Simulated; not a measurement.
# GeO2: optical response

Aim: for GeO2, compute the optical spectrum, derive Seebeck coefficients and conductivity over τ and compute the clamped-ion elastic constants.

Program: an electronic-structure code. Level of theory: DFT PBEsol, scalar-relativistic, plane waves, PAW. These are calculated values, not measurements.

## 1. The structure to begin with

The structure is tetragonal, space group P4_2/mnm (No. 136). The conventional cell has a = 4.428 Å, b = 4.428 Å, c = 2.884 Å, α = 90.00°, β = 90.00°, γ = 90.00°. Around Ge (site symmetry mmm) lie 6 O at 1.88 to 1.92 Å. O (site symmetry m2m) is surrounded by 3 Ge at 1.88 to 1.92 Å.

Structure file:

```
Ge O
1.0
     4.42792    0.00000    0.00000
     0.00000    4.42792    0.00000
     0.00000    0.00000    2.88421
Ge O
2 4
Direct
  0.00000 0.00000 0.00000
  0.50000 0.50000 0.50000
  0.30631 0.30631 0.00000
  0.19369 0.80631 0.50000
  0.69369 0.69369 0.00000
  0.80631 0.19369 0.50000
```

This cell was relaxed beforehand with the same method: volume 9.42 Å³/atom, gap on the mesh 1.57 eV.

## 2. Optical spectrum

File input.yaml:

```yaml
crystal:
  lattice:
    - [4.4279176693, 0.0, 0.0]
    - [0.0, 4.4279176693, 0.0]
    - [0.0, 0.0, 2.8842074592]
  atoms:
    - { symbol: Ge, position: [0.0, 0.0, 0.0] }
    - { symbol: Ge, position: [0.5, 0.5, 0.5] }
    - { symbol: O, position: [0.306306153, 0.306306153, 0.0] }
    - { symbol: O, position: [0.193693847, 0.806306153, 0.5] }
    - { symbol: O, position: [0.693693847, 0.693693847, 0.0] }
    - { symbol: O, position: [0.806306153, 0.193693847, 0.5] }
basis:
  ecutwfc: 420
kpoints:
  mp_grid: { grid: [6, 6, 10] }
hamiltonian:
  xc: pbesol
scf:
  occupations: { method: gaussian, width: 0.01 }
  n_extra_bands: 24
output:
  eigenvalues: true
  optics: { e_range: [0, 14], sigma: 0.1, nscf_kmesh: { grid: [10, 10, 16] } }
checkpoint:
  read: start.run
  write: ck
  compress: false
  write_wavefunctions: false
  write_every: 100000
```

Launch:

```bash
dft run input.yaml --threads 2 --pin off --max-ram 6144MiB --backend cpu --events-out ev --progress --plain --runs-dir out
```

What it wrote:

```text
Warning: checkpoint.read: basis.xc_grid differs: saved 2, current 1 (points along each axis for each point of the dense box; where the key is left out runs that use forces, runs that use the stress, dielectric runs by a finite field, finite-displacement phonons, runs of phonons.displacement_patterns under a GGA or a meta-GGA, phonons by method: dfpt, dielectric runs by the response, runs on support functions, runs on PAW files under a meta-GGA or a hybrid on one, runs at kind: all_electron or under a hybrid on a GGA, runs under a text's formulas of a gradient, and runs on PAW files that evaluate rPW86 or Becke's exchange or LYP's correlation can take a finer level, which can go by the root key accuracy; a number is taken as typed: the saved number, typed, holds this deck to the state's level, where the deck is accepted there); the SCF iterates at this deck's level from the saved density; a trajectory continued from that state goes on on another energy surface; basis.xc_grid: 2, typed and accepted, keeps it on the saved one
Warning: RAYON_NUM_THREADS=2 ignored (pool sized by the plan → 2); use --threads N
scf.n_extra_bands = 24 over 26 filled bands (N_el = 52.0): the run solves 50 bands
Engine: dft, aarch64-unknown-linux-gnu
Pseudopotentials: kind: paw
Pseudopotential: Ge, paw, valence charge 14, recommended cutoff 420 eV (normal), Ge.paw
Pseudopotential: O, paw, valence charge 6, recommended cutoff 420 eV (normal), O.paw
Functional definition: PBEsol
  exchange = pbesol_x
  correlation = pbesol_c
Crystal: 6 atoms, lattice volume = 56.549 Å³
Basis set: ecut = 420 eV, 1121 PW (Γ)
Bands: 50, of which v1, the nominal top of the filled ones, is band 26 counted from 1 (25 counted from 0)
Symmetry: 16 space group operations
Space group: P42/mnm (ITA 136), of the structure as read, at distance tolerance 3.8e-5 Å
k-points: 60 of 360
Non-local potential: Ge, projectors of the file, l = 0: 2, l = 1: 2, l = 2: 3, l = 3: 1
Non-local potential: O, projectors of the file, l = 0: 2, l = 1: 2, l = 2: 1
PAW form: soft (Blöchl's): semilocal exchange-correlation on the pseudo side does not see the compensation charge
PAW frozen core: Ge, regenerated for the run's functional, and the local potential with it (the file was generated under x = pbe(κ = 0.804, μ = 0.2195149727645171), c = pbe(β = 0.06672455060314922))
PAW frozen core: O, regenerated for the run's functional, and the local potential with it (the file was generated under x = pbe(κ = 0.804, μ = 0.2195149727645171), c = pbe(β = 0.06672455060314922))
PAW one-centre angular grid: Ge, 590 points (default); XC on 64 Gauss nodes
PAW one-centre angular grid: O, 110 points (default); XC on 64 Gauss nodes
Initial density: read from a saved state, or passed on in memory by an earlier SCF of this step, an earlier step, the calling program or the single point that the run made first
Initial wavefunctions: pseudopotential atomic-orbital guess
Functional: x = pbesol(κ = 0.804, μ = 0.12345679012345678), c = pbesol(β = 0.046)
iter 1 solved again at ethr=2.17e-8 eV; its pass at ethr=3.10e-3 eV (dr2=1.13e-5 eV) is discarded
SCF iter   1: F=—  HF=-10750.599959 eV  |F-HF|=—  |Δ(HF+E_count)|=         —  Δρ=4.87e-7  dr2=4.87e-11  ethr=2.17e-8  ⟨swp⟩=5.4  Hψ=22580  notcnv=0  defer=1
eigensolver tolerance schedule: the retry pair's looser diagonalisation over-reported the residual by 231811.52 of it (diagonalisation noise at an unbounded share of the residual, at the tolerance the schedule requests for it); recorded, not acted on — ethr = c·dr2/N_el stays at c = 1.0e-1
preconditioner: auto → Resta (q_TF=auto, 2.690 Å⁻¹)  ε∞=2.3  [insulator: Δε(μ)=1.566 eV  Ē_g=31.063 eV  σ=0.010 eV  W_gap=1.00  n_scr=18 (ndim 8)  ℏωp=35.6 eV  f_vac=0.010  D(μ)=0.00/eV (n_scr^D=0)  ε∞_Penn≈2.3]
SCF iter   2: F=—  HF=-10750.599959 eV  |F-HF|=—  |Δ(HF+E_count)|=   1.39e-7  Δρ=3.51e-7  dr2=3.79e-11  ethr=1.00e-12  ⟨swp⟩=3.1  Hψ=5621  notcnv=0  defer=1
SCF iter   3: F=—  HF=-10750.599959 eV  |F-HF|=—  |Δ(HF+E_count)|=    0.00e0  Δρ=1.98e-7  dr2=1.14e-11  ethr=1.00e-12  ⟨swp⟩=1.0  Hψ=2941  notcnv=0  defer=1
SCF iter   4: F=-10750.599959 eV  HF=-10750.599959 eV  |F-HF|=0.00e0  |Δ(HF+E_count)|=  3.64e-12  Δρ=3.57e-8  dr2=2.99e-13  ethr=1.00e-12  ⟨swp⟩=2.8  Hψ=5657  notcnv=0
SCF 1 converged in 4 iterations: F = -10750.599959 eV  dr2 = 2.99e-13
NSCF: frozen V_eff on 189 k-points
Optics k sum: 0 of 189 k-points
[...]
SCF converged after 4 iterations
Free energy (F): -10750.599959 eV
Harris-Foulkes:  -10750.599959 eV  (|F-HF|=0.00e0)
Internal energy: -10750.599959 eV  (E = F + TS)
E sigma→0 (E₀):  -10750.599959 eV
Fermi energy:    10.838730 eV
--- Per-component energies (eV) ---
  E_band       = -204.264917
  E_kinetic    = 929.705392
  E_local      = -5511.067908  (includes V_loc(G=0)·N_el)
  E_nonlocal   = 1049.173746
  E_hartree    = 2313.311303
  E_xc         = -439.973861
  E_vxc        = -502.654340  (∫ρ·V_xc dr)
  E_paw        = -4584.284051  (= ΣΔE_a)
  E_vpaw       = -796.054929  (= ΣTr[D̂ρ^β])
  E_aug_tail   = 0.010526  (compensation charges beyond the density's cutoff)
  E_ewald      = -4509.452132
  E_core_change = 1.977024  (= ΣΔE_core)
  E_smearing   = -0.000000  (= −TS)
  E_closure    = -0.000000  (closes the sum)
  Σ components = -10750.599959   (vs F -10750.599959, Δ=0.00e0)
--- Band table (eV; the first three rows and the last of 60) ---
  k-point 0: bands = ["-14.4642", "-14.2246", "-14.0875", "-14.0875", "-14.0797", "-14.0127", "-14.0106", "-13.9714", "-13.9644", "-13.9644", "-10.9182", "-7.9166", "-7.9166", "-7.0949", "-0.2087", "4.5857", "4.5857", "5.1422", "5.4841", "6.6977", "7.5993", "8.0325", "8.0325", "9.2309", "9.2309", "10.0557", "11.6218", "15.7013", "16.8426", "16.8426", "20.1214", "20.5299", "22.3709", "22.3709", "23.8447", "24.3050", "25.3970", "29.1072", "29.5642", "29.6224", "30.3457", "30.3457", "31.8327", "31.8327", "33.3232", "33.8621", "33.8621", "34.8349", "34.9694", "36.6039"]
  k-point 1: bands = ["-14.4398", "-14.2015", "-14.1175", "-14.1175", "-14.0707", "-14.0132", "-14.0086", "-13.9713", "-13.9708", "-13.9708", "-10.8149", "-7.8163", "-7.8163", "-7.1138", "-0.2257", "4.6989", "4.6989", "4.9181", "5.5896", "6.3532", "7.0337", "7.5484", "7.5484", "9.2139", "9.2139", "9.9533", "12.3361", "16.1068", "17.3922", "17.3922", "19.3928", "21.3573", "22.3354", "22.3354", "23.7000", "24.2482", "25.1725", "27.4857", "28.5634", "28.5634", "30.0323", "31.1003", "32.9435", "33.6965", "33.6965", "34.2707", "34.2707", "35.2418", "35.3327", "37.4323"]
  k-point 2: bands = ["-14.3754", "-14.1944", "-14.1944", "-14.1485", "-14.0449", "-14.0113", "-14.0030", "-13.9860", "-13.9860", "-13.9715", "-10.5052", "-7.5477", "-7.5477", "-7.2043", "-0.2660", "4.5075", "4.9521", "5.0152", "5.0152", "5.8990", "6.5056", "6.5056", "6.5705", "9.0708", "9.0708", "9.6453", "13.5617", "16.8681", "18.6831", "18.6831", "18.9205", "22.2216", "22.2216", "22.2821", "23.4076", "24.0935", "24.7426", "25.8810", "26.7573", "26.7573", "31.3168", "32.1590", "32.3983", "33.8592", "33.8592", "36.2131", "36.3256", "37.1681", "37.1681", "39.0065"]
  k-point 59: bands = ["-14.3872", "-14.3872", "-14.1623", "-14.1623", "-14.0241", "-14.0241", "-13.9776", "-13.9776", "-13.9482", "-13.9482", "-8.3330", "-8.3330", "-6.9394", "-6.9394", "-0.1674", "-0.1674", "3.2992", "3.2992", "6.4670", "6.4670", "6.4767", "6.4767", "8.7001", "8.7001", "8.8948", "8.8948", "14.4944", "14.4944", "19.6597", "19.6597", "21.6751", "21.6751", "22.8453", "22.8453", "24.1512", "24.1512", "25.5389", "25.5389", "25.9368", "25.9368", "28.6864", "28.6864", "30.6236", "30.6236", "36.7568", "36.7568", "38.6858", "38.6858", "38.8382", "38.8382"]
```

Wall time 99 s (2 threads of Arm Neoverse V1, shared host); peak memory 2.1 GiB.

This is the independent-particle response: no local fields and no excitons. The solved bands cover transitions up to 12.0 eV in what follows. From optics.tsv, light polarised along x:

```csv
E (eV),n,κ,reflectivity,α (10⁵ cm⁻¹)
0.6,2.12,0.00,0.13,0.00
1.2,2.14,0.00,0.13,0.00
1.8,2.18,0.00,0.14,0.00
2.4,2.32,0.05,0.16,0.11
3.0,2.25,0.21,0.15,0.63
3.6,2.21,0.23,0.15,0.85
4.2,2.20,0.23,0.14,1.00
4.8,2.23,0.23,0.15,1.12
5.4,2.31,0.25,0.16,1.39
6.0,2.46,0.47,0.19,2.85
6.6,2.30,0.50,0.17,3.32
7.2,2.47,0.63,0.21,4.63
7.8,2.44,1.00,0.24,7.89
8.4,1.84,0.95,0.18,8.09
9.0,1.94,0.63,0.14,5.79
9.6,2.31,0.64,0.19,6.25
10.2,2.19,1.15,0.24,11.90
10.8,2.15,1.14,0.23,12.53
11.4,1.68,1.39,0.26,16.06
12.0,1.64,1.17,0.21,14.23
```

## 3. States by energy, for transport

Edit input.yaml of step 2 so:

```diff
@@ -19,7 +19,6 @@
 scf:
-  occupations: { method: gaussian, width: 0.01 }
-  n_extra_bands: 24
+  occupations: { method: gaussian, width: 0.02 }
 output:
   eigenvalues: true
-  optics: { e_range: [0, 14], sigma: 0.1, nscf_kmesh: { grid: [10, 10, 16] } }
+  states_by_energy: {}
 checkpoint:
```

Launch:

```bash
dft run input.yaml --threads 2 --pin off --max-ram 6144MiB --backend cpu --events-out ev --progress --plain --runs-dir out
```

What it wrote (excerpt; [...] marks lines left out):

```text
Warning: checkpoint.read: basis.xc_grid differs: saved 2, current 1 (points along each axis for each point of the dense box; where the key is left out runs that use forces, runs that use the stress, dielectric runs by a finite field, finite-displacement phonons, runs of [...]
Warning: RAYON_NUM_THREADS=2 ignored (pool sized by the plan → 2); use --threads N
[...]
Pseudopotentials: kind: paw
Pseudopotential: Ge, paw, valence charge 14, recommended cutoff 420 eV (normal), Ge.paw
Pseudopotential: O, paw, valence charge 6, recommended cutoff 420 eV (normal), O.paw
Functional definition: PBEsol
[...]
Crystal: 6 atoms, lattice volume = 56.549 Å³
Basis set: ecut = 420 eV, 1121 PW (Γ)
Bands: 32, of which v1, the nominal top of the filled ones, is band 26 counted from 1 (25 counted from 0)
Symmetry: 16 space group operations
Space group: P42/mnm (ITA 136), of the structure as read, at distance tolerance 3.8e-5 Å
k-points: 60 of 360
[...]
SCF iter   1: F=—  HF=-10750.599959 eV  |F-HF|=—  |Δ(HF+E_count)|=         —  Δρ=4.72e-7  dr2=4.73e-11  ethr=2.95e-8  ⟨swp⟩=3.4  Hψ=12629  notcnv=0
[...]
SCF iter   2: F=-10750.599959 eV  HF=-10750.599959 eV  |F-HF|=9.09e-12  |Δ(HF+E_count)|=   1.95e-8  Δρ=2.89e-7  dr2=3.28e-11  ethr=1.00e-12  ⟨swp⟩=5.6  Hψ=6608  notcnv=0
[...]
NSCF: frozen V_eff on 8 k-points
SCF converged after 2 iterations
Free energy (F): -10750.599959 eV
[...]
E sigma→0 (E₀):  -10750.599959 eV
Fermi energy:    10.838730 eV
[...]
--- Band table (eV; the first three rows and the last of 60) ---
[...]
```

It took 2.3 min on 2 threads of Arm Neoverse V1, shared host; peak memory 0.94 GiB.

From states_by_energy.tsv, Boltzmann transport with a constant relaxation time and rigid bands; the chemical potential follows from the electron count.

At 600 K, against doping (cm⁻³); masses are sorted principal values:

```csv
doping,"S xx, yy, zz (μV/K)",conductivity masses (m0)
n 1e18,"-398, -398, -399","0.22, 0.27, 0.27"
n 1e19,"-209, -209, -210","0.23, 0.28, 0.28"
n 1e20,"-69, -69, -70","0.25, 0.31, 0.31"
n 1e21,"-20, -20, -19","0.39, 0.48, 0.48"
p 1e18,"624, 624, 629","1.29, 1.29, 2.06"
p 1e19,"427, 427, 431","1.29, 1.29, 2.06"
p 1e20,"235, 235, 240","1.32, 1.32, 2.10"
p 1e21,"85, 85, 96","1.55, 1.55, 2.31"
```

## 4. Elastic constants, atoms clamped

Edit input.yaml of step 3 so:

```diff
@@ -19,11 +19,9 @@
 scf:
-  occupations: { method: gaussian, width: 0.02 }
+  occupations: { method: fixed }
 output:
+  forces: true
+  stress: true
   eigenvalues: true
-  states_by_energy: {}
-checkpoint:
-  read: start.run
-  write: ck
-  compress: false
-  write_wavefunctions: false
-  write_every: 100000
+elastic:
+  mode: clamped_ion
+  stencil: two_point
```

Launch:

```bash
dft run input.yaml --threads 2 --pin off --max-ram 6144MiB --backend cpu --events-out ev --progress --plain --runs-dir out
```

What it wrote (excerpt; [...] marks lines left out):

```text
Warning: RAYON_NUM_THREADS=2 ignored (pool sized by the plan → 2); use --threads N
[...]
Pseudopotentials: kind: paw
Pseudopotential: Ge, paw, valence charge 14, recommended cutoff 420 eV (normal), Ge.paw
Pseudopotential: O, paw, valence charge 6, recommended cutoff 420 eV (normal), O.paw
Functional definition: PBEsol
[...]
Crystal: 6 atoms, lattice volume = 56.549 Å³
Basis set: ecut = 420 eV, 1121 PW (Γ), exchange–correlation on 60×60×40 points (8 copies of the dense FFT grid, shifted against one another)
Bands: 32, of which v1, the nominal top of the filled ones, is band 26 counted from 1 (25 counted from 0)
Symmetry: 16 space group operations
Space group: P42/mnm (ITA 136), of the structure as read, at distance tolerance 3.8e-5 Å
k-points: 60 of 360
[...]
SCF iter   1: F=—  HF=-10750.633117 eV  |F-HF|=—  |Δ(HF+E_count)|=         —  Δρ=1.60e-2  dr2=1.07e-1  ethr=1.77e-3  ⟨swp⟩=4.9  Hψ=6748  notcnv=0  defer=240
[...]
    -2.000e-3      -0.6921      -10750.5995855       9   55723   1126
     2.000e-3       0.6710      -10750.5997723       7   42955   1130
  strain η (Voigt 33):  stress-route row diagonal C_33 = 538.92 GPa, energy-path curvature d²(F+E_count+ΔE)/dδ²/Ω₀ = 538.09 GPa
         δ    σ_33 (GPa)             F (eV)   n_scf  n_hpsi   n_pw
    -2.000e-3      -1.0897      -10750.5994750       9   36212   1124
     2.000e-3       1.0659      -10750.5995697       7   27318   1130
  strain η (Voigt 23):  stress-route row diagonal C_44 = 149.29 GPa, energy-path curvature d²(F+E_count+ΔE)/dδ²/Ω₀ = 149.81 GPa
         δ    σ_23 (GPa)             F (eV)   n_scf  n_hpsi   n_pw
    -2.000e-3      -0.2986      -10750.5997846       8   71637   1128
     2.000e-3       0.2986      -10750.5997846       6   60116   1128
  strain η (Voigt 12):  stress-route row diagonal C_66 = 244.06 GPa, energy-path curvature d²(F+E_count+ΔE)/dδ²/Ω₀ = 244.88 GPa
         δ    σ_12 (GPa)             F (eV)   n_scf  n_hpsi   n_pw
    -2.000e-3      -0.4881      -10750.5996761       9   45564   1130
     2.000e-3       0.4881      -10750.5996761       8   41797   1130
```

It took 37 s on 2 threads of Arm Neoverse V1, shared host; peak memory 0.48 GiB.

Young's modulus by Cartesian direction:

```csv
direction,E (GPa)
"(1, 0, 0)",247
"(0, 1, 0)",247
"(0, 0, 1)",417
"(1, 1, 0)",432
"(1, 0, 1)",349
"(0, 1, 1)",349
"(1, 1, 1)",415
```

## 5. Outcome

```
                                      quantity              value
                        highest peak of ε₂ (x)     5.7 at 11.1 eV
                    reflectivity at 2.2 eV (x)               0.15
                         ε₁ at zero energy (x)               4.47
                         α passes 10⁴ cm⁻¹ (x)          at 2.4 eV
conductivity masses at 10¹⁸ cm⁻³, 300 K (n, p)      0.24, 1.37 m0
            Seebeck at 10¹⁸ cm⁻³, 300 K (n, p)     -308, 531 μV/K
                   C11, C12, C44 (clamped-ion)  341, 160, 149 GPa
                   C33, C13, C66 (clamped-ion)  539, 175, 244 GPa
                  B, G, E (Hill) (clamped-ion)  243, 148, 369 GPa
                   Poisson ratio (clamped-ion)               0.25
```

In words: Absorption along x passes 10⁴ cm⁻¹ at 2.4 eV, beside a least direct gap of 1.57 eV on the SCF mesh; the first transitions are weak or forbidden. The energies are Kohn-Sham differences, with no quasiparticle shift and no excitons. Electrons are the lighter carriers (0.24 against 1.37 m0, harmonic means), so at equal τ they conduct better. With the atoms clamped, the diagonal constants are upper bounds for a structure at a true minimum.

These are semilocal Kohn-Sham gaps, which aren't the measured quantity.
